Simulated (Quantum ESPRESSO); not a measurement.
# TiS2 (P-3m1) in Quantum ESPRESSO: reference runs

Aim: a first look at TiS2 with PBE, on the cell as given and on a disturbed one.

Everything below comes from runs of Quantum ESPRESSO 7.5. Logs are shortened: lines on timing, memory, paths and dates and some standing lists are left out, and cuts for length are marked.

**1. Starting point**

The structure is trigonal, space group P-3m1 (No. 164). Conventional cell: a = 3.412 Å, b = 3.412 Å, c = 5.695 Å, α = 90.00°, β = 90.00°, γ = 120.00°. Ti (site symmetry -3m) has 6 S at 2.43 Å as nearest neighbours. S (site symmetry 3m) has 3 Ti at 2.43 Å as nearest neighbours.

**2. Single point, PBE**

Input file pw.in:

```
&CONTROL
  calculation = 'scf'
  prefix = 'pwscf'
  outdir = './tmp'
  pseudo_dir = './pseudo'
  tprnfor = .true.
  tstress = .true.
  disk_io = 'low'
/
&SYSTEM
  ibrav = 0
  nat = 3
  ntyp = 2
  ecutwfc = 55
  ecutrho = 440
  nbnd = 19
  occupations = 'smearing'
  smearing = 'fd'
  degauss = 0.00367493
/
&ELECTRONS
  conv_thr = 6d-10
  electron_maxstep = 120
  mixing_beta = 0.5
/
ATOMIC_SPECIES
Ti    47.8670 ti_pbe_v1.4.uspp.F.UPF
S     32.0600 s_pbe_v1.4.uspp.F.UPF
CELL_PARAMETERS angstrom
   3.4120000000    0.0000000000    0.0000000000
  -1.7060000000    2.9548786777    0.0000000000
   0.0000000000    0.0000000000    5.6950000000
ATOMIC_POSITIONS crystal
Ti     0.0000000000    0.0000000000    0.0000000000
S      0.6666666667    0.3333333333    0.7500000000
S      0.3333333333    0.6666666667    0.2500000000
K_POINTS automatic
9 9 5 0 0 0
```

Input file pp_density.in:

```
&INPUTPP
  prefix = 'pwscf'
  outdir = './tmp'
  filplot = 'density.dat'
  plot_num = 0
/
&PLOT
  nfile = 1
  filepp(1) = 'density.dat'
  iflag = 3
  output_format = 6
  fileout = 'density.cube'
/
```

Input file pp_potential.in:

```
&INPUTPP
  prefix = 'pwscf'
  outdir = './tmp'
  filplot = 'potential.dat'
  plot_num = 11
/
&PLOT
  nfile = 1
  filepp(1) = 'potential.dat'
  iflag = 3
  output_format = 6
  fileout = 'potential.cube'
/
```

Potentials or basis: SSSP 1.3 efficiency PBE.

Launch:

```
OMP_NUM_THREADS=1 pw.x -in pw.in > pw.out
OMP_NUM_THREADS=1 pp.x -in pp_density.in > pp_density.out
OMP_NUM_THREADS=1 pp.x -in pp_potential.in > pp_potential.out
```

pw.out:

```text
This program is part of the open-source Quantum ESPRESSO suite
     for quantum simulation of materials; please cite
[... 9 lines left out ...]
     --------------------
     sticks:   dense  smooth     PW     G-vecs:    dense   smooth      PW
     Sum        1261     637    187                60419    21411    3465

     Using Slab Decomposition

     bravais-lattice index     =            0
     lattice parameter (alat)  =       6.4477  a.u.
     unit-cell volume          =     387.4708 (a.u.)^3
     number of atoms/cell      =            3
     number of atomic types    =            2
     number of electrons       =        24.00
     number of Kohn-Sham states=           19
     kinetic-energy cutoff     =      55.0000  Ry
     charge density cutoff     =     440.0000  Ry
     scf convergence threshold =      6.0E-10
     mixing beta               =       0.5000
     number of iterations used =            8  plain     mixing
     Exchange-correlation=  SLA  PW   PBX  PBC
                           (   1   4   3   4   0   0   0)

     celldm(1)=   6.447746  celldm(2)=   0.000000  celldm(3)=   0.000000
     celldm(4)=   0.000000  celldm(5)=   0.000000  celldm(6)=   0.000000

     crystal axes: (cart. coord. in units of alat)
               a(1) = (   1.000000   0.000000   0.000000 )
               a(2) = (  -0.500000   0.866025   0.000000 )
               a(3) = (   0.000000   0.000000   1.669109 )

     reciprocal axes: (cart. coord. in units 2 pi/alat)
               b(1) = (  1.000000  0.577350 -0.000000 )
               b(2) = (  0.000000  1.154701  0.000000 )
               b(3) = (  0.000000 -0.000000  0.599122 )

     PseudoPot. # 1 for Ti read from file:
     ti_pbe_v1.4.uspp.F.UPF
     Pseudo is Ultrasoft + core correction, Zval = 12.0
     Generated by new atomic code, or converted to UPF format
     Using radial grid of  851 points,  6 beta functions with:
                l(1) =   0
                l(2) =   0
                l(3) =   1
                l(4) =   1
                l(5) =   2
                l(6) =   2
     Q(r) pseudized with  6 coefficients,  rinner =    1.000   1.000   1.000
                                                       1.000   1.000

     PseudoPot. # 2 for S  read from file:
     s_pbe_v1.4.uspp.F.UPF
     Pseudo is Ultrasoft + core correction, Zval =  6.0
     Generated by new atomic code, or converted to UPF format
     Using radial grid of  907 points,  6 beta functions with:
                l(1) =   0
                l(2) =   0
                l(3) =   1
                l(4) =   1
                l(5) =   2
                l(6) =   2
     Q(r) pseudized with  8 coefficients,  rinner =    1.300   1.300   1.300
                                                       1.300   1.300

     atomic species   valence    mass     pseudopotential
     Ti               12.00    47.86700     Ti( 1.00)
     S                 6.00    32.06000     S ( 1.00)

     12 Sym. Ops., with inversion, found

   Cartesian axes

     site n.     atom                  positions (alat units)
         1        Ti     tau(   1) = (   0.0000000   0.0000000   0.0000000  )
         2        S      tau(   2) = (   0.5000000   0.2886751   1.2518318  )
         3        S      tau(   3) = (  -0.0000000   0.5773503   0.4172773  )

     number of k points=    50  Fermi-Dirac smearing, width (Ry)=  0.0037
                       cart. coord. in units 2pi/alat
        k(    1) = (   0.0000000   0.0000000   0.0000000), wk =   0.0049383
        k(    2) = (   0.0000000   0.0000000   0.1198244), wk =   0.0098765
        k(    3) = (   0.0000000   0.0000000   0.2396488), wk =   0.0098765
        k(    4) = (   0.0000000   0.1283001   0.0000000), wk =   0.0296296
        k(    5) = (   0.0000000   0.1283001   0.1198244), wk =   0.0296296
        k(    6) = (   0.0000000   0.1283001   0.2396488), wk =   0.0296296
[... 42 lines left out ...]
        k(   49) = (  -0.2222222   0.5132002  -0.1198244), wk =   0.0592593
        k(   50) = (  -0.2222222   0.5132002  -0.2396488), wk =   0.0592593

     Dense  grid:    60419 G-vectors     FFT dimensions: (  45,  45,  72)

     Smooth grid:    21411 G-vectors     FFT dimensions: (  32,  32,  54)

     Check: negative core charge=   -0.000002

     Initial potential from superposition of free atoms

     starting charge      22.9999, renormalised to      24.0000

     negative rho (up, down):  1.222E-03 0.000E+00
     Starting wfcs are   18 randomized atomic wfcs +    1 random wfcs

     Self-consistent Calculation

     iteration #  1     ecut=    55.00 Ry     beta= 0.50
     Davidson diagonalization with overlap
     ethr =  1.00E-02,  avg # of iterations =  5.2

     Threshold (ethr) on eigenvalues was too large:
     Diagonalizing with lowered threshold

     Davidson diagonalization with overlap
     ethr =  7.50E-04,  avg # of iterations =  1.7

     negative rho (up, down):  1.217E-03 0.000E+00

     total energy              =    -167.67781834 Ry
     estimated scf accuracy    <       0.21004767 Ry

     iteration #  2     ecut=    55.00 Ry     beta= 0.50
     Davidson diagonalization with overlap
     ethr =  8.75E-04,  avg # of iterations =  2.1

     negative rho (up, down):  9.296E-04 0.000E+00

     total energy              =    -167.72962370 Ry
     estimated scf accuracy    <       0.01252146 Ry

     iteration #  3     ecut=    55.00 Ry     beta= 0.50
     Davidson diagonalization with overlap
     ethr =  5.22E-05,  avg # of iterations =  4.3
[... 60 lines left out ...]
     iteration # 10     ecut=    55.00 Ry     beta= 0.50
     Davidson diagonalization with overlap
     ethr =  2.00E-10,  avg # of iterations =  2.3

     negative rho (up, down):  6.105E-04 0.000E+00

     total energy              =    -167.73156119 Ry
     estimated scf accuracy    <          2.4E-09 Ry

     iteration # 11     ecut=    55.00 Ry     beta= 0.50
     Davidson diagonalization with overlap
     ethr =  1.02E-11,  avg # of iterations =  3.1

     negative rho (up, down):  6.105E-04 0.000E+00

     End of self-consistent calculation

          k = 0.0000 0.0000 0.0000 (  2695 PWs)   bands (ev):

   -49.8346 -26.0609 -26.0171 -26.0171  -5.9419  -4.2605   2.4819   5.0424
     5.0424   7.7821   7.8782   7.8782   8.3042   8.3042   8.7186  11.2517
    11.2517  13.8649  14.6716

          k = 0.0000 0.0000 0.1198 (  2683 PWs)   bands (ev):

   -49.8346 -26.0609 -26.0171 -26.0171  -5.8453  -4.4343   2.8554   5.0575
     5.0575   6.9527   7.8152   7.8152   8.2987   8.2987   9.0601  11.3542
    11.3542  13.9926  15.1780

          k = 0.0000 0.0000 0.2396 (  2684 PWs)   bands (ev):

   -49.8346 -26.0610 -26.0171 -26.0171  -5.6233  -4.7730   3.7337   5.0828
     5.0828   5.6891   7.7184   7.7184   8.2883   8.2883   9.2797  11.5211
    11.5211  14.2905  15.9534
[... 271 lines left out ...]
          k =-0.2222 0.5132-0.1198 (  2662 PWs)   bands (ev):

   -49.8220 -26.1247 -26.0769 -26.0338  -4.1661  -4.1002   3.1465   3.6801
     4.4757   5.0009   5.3354   5.6325   8.8828   9.3169   9.5554  10.7913
    11.4881  14.8429  16.2298

          k =-0.2222 0.5132-0.2396 (  2662 PWs)   bands (ev):

   -49.8220 -26.1247 -26.0769 -26.0338  -4.1698  -4.0892   3.0932   3.4505
     4.6044   4.8942   5.5685   5.8145   8.7547   9.2467   9.4977  10.9500
    11.7877  14.8250  15.9047

     the Fermi energy is     7.8138 ev

!    total energy              =    -167.73156120 Ry
     estimated scf accuracy    <          3.1E-10 Ry
     smearing contrib. (-TS)   =      -0.00037294 Ry
     internal energy E=F+TS    =    -167.73118825 Ry

     The total energy is F=E-TS. E is the sum of the following terms:
     one-electron contribution =     -77.53326834 Ry
     hartree contribution      =      46.80564839 Ry
     xc contribution           =     -34.90649365 Ry
     ewald contribution        =    -102.09707466 Ry

     convergence has been achieved in  11 iterations

     negative rho (up, down):  6.105E-04 0.000E+00

     Forces acting on atoms (cartesian axes, Ry/au):

     atom    1 type  1   force =     0.00000000    0.00000000    0.00000000
     atom    2 type  2   force =     0.00000000    0.00000000    0.00527334
     atom    3 type  2   force =     0.00000000   -0.00000000   -0.00527334

     Total force =     0.007458     Total SCF correction =     0.000051

     Computing stress (Cartesian axis) and pressure

     negative rho (up, down):  6.105E-04 0.000E+00
          total   stress  (Ry/bohr**3)                   (kbar)     P=        3.42
   0.00000007   0.00000000   0.00000000            0.01        0.00        0.00
   0.00000000   0.00000007   0.00000000            0.00        0.01        0.00
  -0.00000000  -0.00000000   0.00006969           -0.00       -0.00       10.25

=------------------------------------------------------------------------------=
   JOB DONE.
=------------------------------------------------------------------------------=
```

pp_potential.out:

```text
This program is part of the open-source Quantum ESPRESSO suite
     for quantum simulation of materials; please cite
         "P. Giannozzi et al., J. Phys.:Condens. Matter 21 395502 (2009);
         "P. Giannozzi et al., J. Phys.:Condens. Matter 29 465901 (2017);
         "P. Giannozzi et al., J. Chem. Phys. 152 154105 (2020);
     in publications or presentations arising from this work. More details at

     IMPORTANT: XC functional enforced from input :
     Exchange-correlation= PBE
                           (   1   4   3   4   0   0   0)
     Any further DFT definition will be discarded
     Please, verify this is what you really want

     G-vector sticks info
     --------------------
     sticks:   dense  smooth     PW     G-vecs:    dense   smooth      PW
     Sum        1261     637    187                60419    21411    3465

     Using Slab Decomposition

     Check: negative core charge=   -0.000002

     negative rho (up, down):  6.105E-04 0.000E+00

     Calling punch_plot, plot_num =  11
     Writing data to file  potential.dat
     Reading data from file  potential.dat

     Writing data to be plotted to file potential.cube
     Plot Type: 3D                     Output format: Gaussian cube

=------------------------------------------------------------------------------=
   JOB DONE.
=------------------------------------------------------------------------------=
```

Wall time 48 s (1 thread of Arm Neoverse V2, shared host); peak memory 0.28 GiB.

What came out:

```
Free energy            : -2282.1041 eV
Pressure               : 0.3 GPa
Largest force          : 0.136 eV/Å
Band gap on the k mesh : none (metal or under the smearing width)
```

Forces on the atoms (eV/Å):
```
Ti   0.000  0.000  0.000
S    0.000  0.000  0.136
S    0.000  0.000 -0.136
```

**3. Single point, PBE (atoms moved at random, drawn with an rms of 0.05 Å)**

pw.in: that of step 2 with these lines changed.

```diff
@@ -7,3 +7,3 @@
   tstress = .true.
-  disk_io = 'low'
+  disk_io = 'nowf'
 /
@@ -33,5 +33,5 @@
 ATOMIC_POSITIONS crystal
-Ti     0.0000000000    0.0000000000    0.0000000000
-S      0.6666666667    0.3333333333    0.7500000000
-S      0.3333333333    0.6666666667    0.2500000000
+Ti     0.0177960000   -0.0027280000   -0.0002240000
+S      0.6694040000    0.3326510000    0.7494590000
+S      0.3398290000    0.6595270000    0.2555370000
 K_POINTS automatic
```

Potentials or basis: SSSP 1.3 efficiency PBE.

Launch:

```
OMP_NUM_THREADS=1 pw.x -in pw.in > pw.out
```

It took 2.3 min on 1 thread of Arm Neoverse V2, shared host; peak memory 0.39 GiB.

It converged, with:

- Free energy: -2282.0913 eV
- Pressure: -0.6 GPa
- Largest force: 0.455 eV/Å
- Band gap on the k mesh: none (metal or under the smearing width)

Forces on the atoms (eV/Å):
```
Ti  -0.061 -0.008  0.215
S    0.112 -0.047  0.234
S   -0.050  0.055 -0.449
```

Stress tensor (GPa, compression positive):
```
-0.75  0.19 -0.61
 0.19 -0.57  0.38
-0.61  0.38 -0.45
```

Levels at points of the mesh, in eV from the Fermi level:
```tsv
k point	band 10	band 11	band 12	band 13	band 14	band 15
(0.00, 0.00, 0.00)	-0.01	0.04	0.06	0.56	0.58	0.89
```
